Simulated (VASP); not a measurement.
The system is TePd.

```
Te Pd
1.0
     4.15210    0.00000    0.00000
    -2.07605    3.59582    0.00000
     0.00000    0.00000    5.67190
Te Pd
2 2
Direct
  0.33333 0.66667 0.25000
  0.66667 0.33333 0.75000
  0.00000 0.00000 0.00000
  0.00000 0.00000 0.50000
```

| Property | Result |
| --- | --- |
| Program | VASP 6.6.1 |
| Task | relaxation of cell and atoms |
| Functional | r2SCAN |
| Potentials or basis | VASP PAW PBE potentials, release 64 (Te, Pd) |
| Cutoff | 600 eV |
| k mesh | 9 × 9 × 6 |
| Occupations | gaussian, width 0.1 eV |
| Spin | no spin polarisation |

At the start: pressure 2.9 GPa; volume 21.17 Å³/atom.

Where does the relaxation end?

Over 5 steps the energy falls by 5.0 meV/atom and the volume is 21.73 Å³/atom (+2.6 %); space group P6_3/mmc (No. 194, to 0.05 Å).

The path:
```csv
step,energy change (eV),largest force (eV/Å),pressure (GPa),volume (Å³)
1,0.0000,0.0000,2.94,84.68
2,0.0047,0.0000,-2.90,89.53
3,-0.0198,0.0000,0.00,86.92
4,-0.0199,0.0000,0.00,86.92
5,-0.0199,0.0000,0.00,86.92
```

Final structure:
```
Te Pd
1.0
     4.18357    0.00000    0.00000
    -2.09179    3.62308    0.00000
     0.00000    0.00000    5.73468
Te Pd
2 2
Direct
  0.33333 0.66667 0.25000
  0.66667 0.33333 0.75000
  0.00000 0.00000 0.00000
  0.00000 0.00000 0.50000
```

Caveat: the PAW data sets were made with another functional, which shifts forces and pressure a little.

Time and hardware: the r2SCAN cell relaxation behind this (4 atoms in its input) took 13 min (wall time) on one MPI rank of Intel Xeon 6975P-C (Granite Rapids). Command: `mpirun -np 1 vasp_std > vasp.out`. The host was shared with other jobs, which can slow a run.
